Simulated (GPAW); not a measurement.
# Sb (R-3m) in GPAW: a series of runs, part 2 of 2

GPAW 26.7.0. The steps go on from the part before.

## (4) Relaxation of cell and atoms, PBEsol+D4

File run.py:

```python
from ase import Atoms
from ase.calculators.mixing import SumCalculator
from ase.filters import FrechetCellFilter
from ase.io import write
from ase.optimize import BFGS
from dftd4.ase import DFTD4
from gpaw import GPAW, PW, setup_paths

setup_paths.insert(0, '.')

atoms = Atoms(['Sb', 'Sb'],
              cell=[[2.1542, 1.2437279499, 3.758],
                    [-2.1542, 1.2437279499, 3.758],
                    [0.0, -2.4874558998, 3.758]],
              scaled_positions=[[0.76651, 0.76651, 0.76651],
                                [0.23349, 0.23349, 0.23349]],
              pbc=True)

calc = GPAW(mode=PW(600),
            xc='PBEsol',
            kpts={'size': (6, 6, 6), 'gamma': True},
            occupations={'name': 'fermi-dirac', 'width': 0.05},
            nbands=25,
            convergence={'density': 1e-05, 'forces': 0.0001},
            maxiter=150,
            txt='gpaw.txt')
atoms.calc = SumCalculator([calc, DFTD4(method='pbesol')])
opt = BFGS(FrechetCellFilter(atoms), trajectory='relax.traj', logfile='-')
done = opt.run(fmax=0.02, steps=60)
calc.write('gs.gpw')
write('result.traj', atoms)
print('Converged:', done)
print('Cell:', atoms.cell.cellpar().round(4))
print('Volume:', round(atoms.get_volume(), 4))
print(atoms.get_scaled_positions().round(5))
```

Potentials or basis: PAW data sets generated in the run's folder for this functional, pw.

Command:

```sh
> gpaw-setup -f PBEsol Sb
> OMP_NUM_THREADS=1 python run.py
```

gpaw.txt:

```text
__  _  _
 | _ |_)|_||  |
 |__||  | ||/\| - 26.7.0

Input parameters:
  mode=PW(ecut=600.0),
  convergence={'density': 1e-05, 'forces': 0.0001},
  kpts=MonkhorstPack(size=(6, 6, 6), gamma=True),
  maxiter=150,
  nbands=25,
  occupations=Occupations(name='fermi-dirac', width=0.05),
  xc=XC(name='PBEsol')

Diagonalizing LCAO Hamiltonian
Converting LCAO to pw mode

       Sb

       Sb

Atoms  # Å, Bohr magnetons
|   | symbol |         x |         y |        z |    initial magnetic moments |
|---|--------|-----------|-----------|----------|-----------------------------|
| 0 |     Sb |  0.000000 | -0.000000 | 8.641634 | ( 0.0000,  0.0000,  0.0000) |
| 1 |     Sb | -0.000000 | -0.000000 | 2.632366 | ( 0.0000,  0.0000,  0.0000) |

Unit cell  # Å
| periodic |         x |         y |        z |  lengths |    angles |
|----------|-----------|-----------|----------|----------|-----------|
|      yes |  2.154200 |  1.243728 | 3.758000 | 4.506662 | 57.110173 |
|      yes | -2.154200 |  1.243728 | 3.758000 | 4.506662 | 57.110173 |
|      yes |  0.000000 | -2.487456 | 3.758000 | 4.506662 | 57.110173 |

Number of symmetries: 12
Symmetry operations  # r_c * U_cc + t_c -> r_c
|    | kind |            matrix            |
|----|------|------------------------------|
|  0 |  E   |  1, 0, 0,  0, 1, 0,  0, 0, 1 |
|  1 |  σ   |  1, 0, 0,  0, 0, 1,  0, 1, 0 |
|  2 |  σ   |  0, 1, 0,  1, 0, 0,  0, 0, 1 |
|  3 |  C3  |  0, 1, 0,  0, 0, 1,  1, 0, 0 |
|  4 |  C3  |  0, 0, 1,  1, 0, 0,  0, 1, 0 |
|  5 |  σ   |  0, 0, 1,  0, 1, 0,  1, 0, 0 |
|  6 |  C2  |  0, 0,-1,  0,-1, 0, -1, 0, 0 |
|  7 |  S6  |  0, 0,-1, -1, 0, 0,  0,-1, 0 |
[... 174 lines left out ...]
Stress tensor  # eV/Ang^3
|         x |         y |         z |
|-----------|-----------|-----------|
|  0.000901 | -0.000000 | -0.000000 |
|  0.000000 |  0.000901 |  0.000000 |
| -0.000000 |  0.000000 |  0.002394 |

Forces  # eV/Ang
|        x |       y |        z |
|----------|---------|----------|
| -0.00000 | 0.00000 |  0.00128 |  # Sb   0
|  0.00000 | 0.00000 | -0.00128 |  # Sb   1

Interpolating wave functions to new cell

       Sb

       Sb

Atoms  # Å, Bohr magnetons
|   | symbol |         x |        y |        z |    initial magnetic moments |
|---|--------|-----------|----------|----------|-----------------------------|
| 0 |     Sb |  0.000000 | 0.000000 | 8.620215 | ( 0.0000,  0.0000,  0.0000) |
| 1 |     Sb | -0.000000 | 0.000000 | 2.625778 | ( 0.0000,  0.0000,  0.0000) |
[... 183 lines left out ...]
|         21 |        13.359 |     0.000 |
|         22 |        13.919 |     0.000 |
|        ... |               |           |
|         24 |        14.515 |     0.000 |

No gap
No difference between direct/indirect transitions

Stress tensor  # eV/Ang^3
|         x |         y |        z |
|-----------|-----------|----------|
| -0.001638 |  0.000000 | 0.000000 |
|  0.000000 | -0.001638 | 0.000000 |
|  0.000000 |  0.000000 | 0.000198 |

Forces  # eV/Ang
|       x |       y |        z |
|---------|---------|----------|
| 0.00000 | 0.00000 | -0.03513 |  # Sb   0
| 0.00000 | 0.00000 |  0.03513 |  # Sb   1

Interpolating wave functions to new cell

       Sb

       Sb

Atoms  # Å, Bohr magnetons
|   | symbol |         x |        y |        z |    initial magnetic moments |
|---|--------|-----------|----------|----------|-----------------------------|
| 0 |     Sb |  0.000000 | 0.000000 | 8.536131 | ( 0.0000,  0.0000,  0.0000) |
| 1 |     Sb | -0.000000 | 0.000000 | 2.602874 | ( 0.0000,  0.0000,  0.0000) |
[... 1709 lines left out ...]
Forces  # eV/Ang
|        x |        y |        z |
|----------|----------|----------|
|  0.00000 |  0.00000 |  0.00470 |  # Sb   0
| -0.00000 | -0.00000 | -0.00470 |  # Sb   1

# Writing to gs.gpw (mode='')
```

stdout:

```text
Step          Energy          fmax
BFGS:    0      -10.275453        0.348217
BFGS:    1      -10.279217        0.283603
BFGS:    2      -10.285450        0.148293
BFGS:    3      -10.286132        0.135929
BFGS:    4      -10.289406        0.048459
BFGS:    5      -10.289520        0.042807
BFGS:    6      -10.289678        0.051840
BFGS:    7      -10.289923        0.048716
BFGS:    8      -10.290141        0.027433
BFGS:    9      -10.290218        0.009726
Converged: True
Cell: [ 4.4096  4.4096  4.4096 58.0442 58.0442 58.0442]
Volume: 57.9109
[[0.76436 0.76436 0.76436]
 [0.23564 0.23564 0.23564]]
```

Hardware: 1 thread of Arm Neoverse V1, shared host.

What came out:

* Free energy: -10.2913 eV
* Relaxed volume: 28.96 Å³/atom
* Relaxed cell: a = 4.410 Å, b = 4.410 Å, c = 4.410 Å, α = 58.04°, β = 58.04°, γ = 58.04°
* Space group after relaxing (to 0.05 Å): R-3m (No. 166)
* Energy gained by relaxing: 7.4 meV/atom
* Ionic steps: 10
* Pressure after relaxing: 0.0 GPa
* Largest force after relaxing: 0.006 eV/Å
* Band gap on the k mesh: none (metal or under the smearing width)
* Dispersion energy per atom: -0.304 eV

Forces on the atoms (eV/Å):
```
Sb   0.000  0.000  0.006
Sb   0.000  0.000 -0.006
```

Step by step:
```tsv
step	energy change (eV)	largest force (eV/Å)	pressure (GPa)	volume (Å³)
1	0.0000	0.0034	-1.69	60.41
2	-0.0038	0.0330	-1.32	60.00
3	-0.0100	0.1501	0.05	58.52
4	-0.0107	0.1377	0.09	58.41
5	-0.0140	0.0031	0.13	57.80
6	-0.0141	0.0145	0.03	57.87
7	-0.0142	0.0244	-0.07	57.94
8	-0.0145	0.0288	-0.14	57.98
9	-0.0147	0.0199	-0.12	57.97
10	-0.0148	0.0064	-0.05	57.91
```

Final structure:
```
CELL_PARAMETERS angstrom
2.13932 1.23514 3.65275
-2.13932 1.23514 3.65275
0.00000 -2.47027 3.65275
ATOMIC_POSITIONS crystal
Sb 0.76436 0.76436 0.76436
Sb 0.23564 0.23564 0.23564
```

Caveat: the real-space grid changes only in steps as the cell moves; pairwise dispersion overbinds metals, which lowers pressure and volume.

## (5) Single point, PBE

File run.py:

```python
from ase.dft.bandgap import bandgap
from ase.io import read, write
from ase.units import GPa
from gpaw import GPAW, PW

atoms = read('POSCAR')

calc = GPAW(mode=PW(450),
            xc='PBE',
            kpts={'size': (6, 6, 6), 'gamma': True},
            occupations={'name': 'fermi-dirac', 'width': 0.05},
            nbands=25,
            maxiter=120,
            txt='gpaw.txt')
atoms.calc = calc
energy = atoms.get_potential_energy()
forces = atoms.get_forces()
stress = atoms.get_stress()
calc.write('gs.gpw')
write('result.traj', atoms)
print(f'Energy: {energy:.6f} eV')
print('Forces (eV/A):')
print(forces.round(4))
print('Stress (GPa):', (stress / GPa).round(3))
print('Fermi level:', round(calc.get_fermi_level(), 4), 'eV')
print(f'Gap: {bandgap(calc)[0]:.4f} eV, direct: {bandgap(calc, direct=True)[0]:.4f} eV')
```

File POSCAR:

```
Sb
1.0
    2.1542000000      1.2437279499      3.7580000000
   -2.1542000000      1.2437279499      3.7580000000
    0.0000000000     -2.4874558998      3.7580000000
Sb
2
Direct
    0.7665100000      0.7665100000      0.7665100000
    0.2334900000      0.2334900000      0.2334900000
```

Potentials or basis: GPAW PAW data sets (gpaw-data 1.2.1), pw.

Command:

```sh
> OMP_NUM_THREADS=1 python run.py
```

Hardware: 1 thread of Arm Neoverse V1, shared host.

It converged, with:

| Quantity | Value |
| --- | --- |
| Free energy | -8.7390 eV |
| Pressure | 0.9 GPa |
| Largest force | 0.056 eV/Å |
| Band gap on the k mesh | none (metal or under the smearing width) |

Forces on the atoms (eV/Å):
```
Sb   0.000  0.000 -0.056
Sb   0.000  0.000  0.056
```

Stress tensor (GPa, compression positive):
```
0.96 0.00 0.00
0.00 0.96 0.00
0.00 0.00 0.69
```

Levels at points of the mesh, in eV from the Fermi level:
| k point | band 12 | band 13 | band 14 | band 15 | band 16 | band 17 | band 18 | band 19 |
| --- | --- | --- | --- | --- | --- | --- | --- | --- |
| (0.00, 0.00, 0.00) | -4.85 | -2.12 | -1.85 | -1.85 | 2.03 | 2.65 | 2.65 | 5.10 |
| (0.50, 0.00, 0.00) | -9.67 | -1.99 | -1.87 | -0.34 | -0.24 | 0.14 | 0.45 | 7.58 |
| (0.50, 0.50, 0.00) | -8.02 | -5.48 | -3.80 | -3.71 | 1.50 | 4.89 | 5.47 | 6.88 |
| (0.50, 0.50, 0.50) | -9.02 | -1.36 | -1.36 | -0.51 | 0.08 | 0.08 | 1.07 | 6.99 |

Caveat: the cutoff is short for stress and forces, so pressures can be off by a GPa or more. Spin-orbit coupling is left out, which matters for the levels of Sb.

## (6) Summary

| task | level | potentials or basis | cell | cutoff (eV) | maxiter | optimizer | fmax | max steps | convergence | gap on the mesh (eV) | pressure (GPa) | relaxed volume (Å³/atom) | largest force (eV/Å) |
| --- | --- | --- | --- | --- | --- | --- | --- | --- | --- | --- | --- | --- | --- |
| relaxation of cell and atoms | PBEsol+D3(BJ) | PAW data sets generated in the run's folder for this functional, pw | relaxed | 600 | 150 | BFGS | 0.02 eV/Å | 60 | density=1e-05 forces=0.0001 | none | 0.0 | 28.35 | - |
| relaxation of cell and atoms | PBEsol+D3(BJ)+ATM | PAW data sets generated in the run's folder for this functional, pw | relaxed | 600 | 150 | BFGS | 0.02 eV/Å | 60 | density=1e-05 forces=0.0001 | none | 0.0 | 28.51 | - |
| relaxation of cell and atoms | PBEsol+D4 | PAW data sets generated in the run's folder for this functional, pw | relaxed | 600 | 150 | BFGS | 0.02 eV/Å | 60 | density=1e-05 forces=0.0001 | none | 0.0 | 28.96 | 0.01 |
| single point | PBE | GPAW PAW data sets (gpaw-data 1.2.1), pw | as given | 450 | 120 | - | - | - | default | none | 0.9 | - | 0.06 |

Alike in all rows: no spin polarisation; k mesh 6 × 6 × 6; smearing fermi-dirac 0.05 eV.

Caveats: the real-space grid changes only in steps as the cell moves (some runs); pairwise dispersion overbinds metals, which lowers pressure and volume (some runs); the cutoff is short for stress and forces, so pressures can be off by a GPa or more (some runs).

Absolute energies hang on the potentials; compare differences alone.
